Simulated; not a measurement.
A 7-atom cell of K2MgH4 started from a crystallographic database with hydrogen sites as listed, relaxed with r2SCAN. Space group I4/mmm (No. 139), tetragonal; conventional cell a = 4.011 Å, c = 13.533 Å, 15.55 Å³ an atom. Around K lie 9 H at 2.80–2.84 Å; around Mg lie 6 H at 2.00–2.01 Å; around H lie 1 Mg at 2.00 Å and 5 K at 2.82–2.84 Å; around H lie 2 Mg at 2.01 Å and 4 K at 2.80 Å.

```cif
data_structure
_symmetry_space_group_name_H-M 'I4/mmm'
_symmetry_Int_Tables_number 139
_cell_length_a 4.0112
_cell_length_b 4.0112
_cell_length_c 13.5326
_cell_angle_alpha 90.000
_cell_angle_beta 90.000
_cell_angle_gamma 90.000
_cell_volume 217.73
loop_
_atom_site_label
_atom_site_type_symbol
_atom_site_symmetry_multiplicity
_atom_site_Wyckoff_symbol
_atom_site_fract_x
_atom_site_fract_y
_atom_site_fract_z
_atom_site_occupancy
K1 K 4 e 0.00000 0.00000 0.35591 1
Mg1 Mg 2 a 0.00000 0.00000 0.00000 1
H1 H 4 e 0.00000 0.00000 0.14779 1
H2 H 4 c 0.00000 0.50000 0.00000 1
```

The questions ask for values computed with a plane-wave code on this geometry. (Simulation; spin polarisation is off.)

Task: Is there a gap with r2SCAN, and of what kind?

Result: The r2SCAN gap is indirect, 4.03 eV (Γ to Γ–X (0.57 of the way from Γ)), below the direct gap of 4.39 eV at S₀–Γ (0.10 of the way from S₀).

Task: Estimate the gap with PBE on 10×10×10.

Result: PBE gives an indirect gap of 3.50 eV, from Γ to Γ–X (0.60 of the way from Γ); the least direct gap is 3.89 eV at S₀–Γ (0.10 of the way from S₀). The gap differs by -0.53 eV from r2SCAN's.

Task: How does the gap change from r2SCAN to HSE06 (6×6×6)?

Result: With HSE06 the valence top lies at Γ and the conduction bottom at Γ–X (0.57 of the way from Γ), 4.51 eV higher; the smallest vertical gap, at S₀–Γ (0.10 of the way from S₀), is 4.92 eV. The gap differs by +0.48 eV from r2SCAN's.

Task: Estimate the gap with PBE0 on 6×6×6.

Result: PBE0 gives an indirect gap of 5.23 eV, from Γ to Γ–X (0.57 of the way from Γ); the least direct gap is 5.65 eV at S₀–Γ (0.10 of the way from S₀). The gap differs by +1.20 eV from r2SCAN's.

Where an edge lies off the special points, it is a point of the mesh or the k point where a search put PBE's edge or least direct gap, reused for the other functionals, whose own edges may lie a little apart.

Wall times with 7 atoms in the input: PBE band structure, 8 s on 2 threads; r2SCAN single point, 14 s on 2 threads; PBE relaxation, 18 s on 2 threads; r2SCAN relaxation, 19 s on 2 threads; HSE06 single point, 1.8 min on one NVIDIA H100 GPU, with 2 threads; PBE0 single point, 3.5 min on one NVIDIA H100 GPU, with 2 threads. They ran on 2 threads of AMD EPYC 7R13 (Zen 3), plus one NVIDIA H100 GPU for 2 of the runs. Each time covers all that its run computed. The hosts were shared, so the times are rough. The program was a development build.
